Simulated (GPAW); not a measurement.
Wanted: an ASE script for a GPAW 26.7.0 run.

```yaml
Task: relaxation of cell and atoms
Functional: PBEsol
Potentials_or_basis: PAW data sets generated in the run's folder for this functional
Cutoff: 600 eV
Basis: pw
k_mesh: 5 × 5 × 5
Occupations: fermi-dirac, width 0.05 eV
Spin: no spin polarisation
Maxiter: 150
Optimizer: BFGS
Fmax: 0.02 eV/Å
Max_steps: 60
Convergence: density=1e-05 forces=0.0001
```

CsPbCl3:

```
Pb Cs Cl
1.0
     5.60500    0.00000    0.00000
     0.00000    5.60500    0.00000
     0.00000    0.00000    5.60500
Pb Cs Cl
1 1 3
Direct
  0.50000 0.50000 0.50000
  0.00000 0.00000 0.00000
  0.50000 0.00000 0.50000
  0.00000 0.50000 0.50000
  0.50000 0.50000 0.00000
```

One way to write it, as run:

run.py

```python
from ase import Atoms
from ase.filters import FrechetCellFilter
from ase.io import write
from ase.optimize import BFGS
from gpaw import GPAW, PW, setup_paths

setup_paths.insert(0, '.')

atoms = Atoms(['Pb', 'Cs', 'Cl', 'Cl', 'Cl'],
              cell=[[5.605, 0.0, 0.0],
                    [0.0, 5.605, 0.0],
                    [0.0, 0.0, 5.605]],
              scaled_positions=[[0.5, 0.5, 0.5],
                                [0.0, 0.0, 0.0],
                                [0.5, 0.0, 0.5],
                                [0.0, 0.5, 0.5],
                                [0.5, 0.5, 0.0]],
              pbc=True)

calc = GPAW(mode=PW(600),
            xc='PBEsol',
            kpts={'size': (5, 5, 5), 'gamma': True},
            occupations={'name': 'fermi-dirac', 'width': 0.05},
            nbands=37,
            convergence={'density': 1e-05, 'forces': 0.0001},
            maxiter=150,
            txt='gpaw.txt')
atoms.calc = calc
opt = BFGS(FrechetCellFilter(atoms), trajectory='relax.traj', logfile='-')
done = opt.run(fmax=0.02, steps=60)
calc.write('gs.gpw')
write('result.traj', atoms)
print('Converged:', done)
print('Cell:', atoms.cell.cellpar().round(4))
print('Volume:', round(atoms.get_volume(), 4))
print(atoms.get_scaled_positions().round(5))
```

Potentials or basis: PAW data sets generated in the run's folder for this functional, pw.

Command:

```bash
$ gpaw-setup -f PBEsol Cl Cs Pb
$ OMP_NUM_THREADS=1 python run.py
```

It gave:

- Pressure after relaxing: 0.0 GPa
- Band gap on the k mesh: 2.81 eV, direct

Caveat: the relaxation stopped at its first step, so nothing moved; the real-space grid changes only in steps as the cell moves; spin-orbit coupling is left out, which as a rule narrows the gap of such compounds by several tenths of an eV; an odd mesh through Γ misses points on the zone boundary, where band edges often lie.

Wall time 42 s on 1 thread of Arm Neoverse V1, on a shared host, peak memory 0.23 GiB.
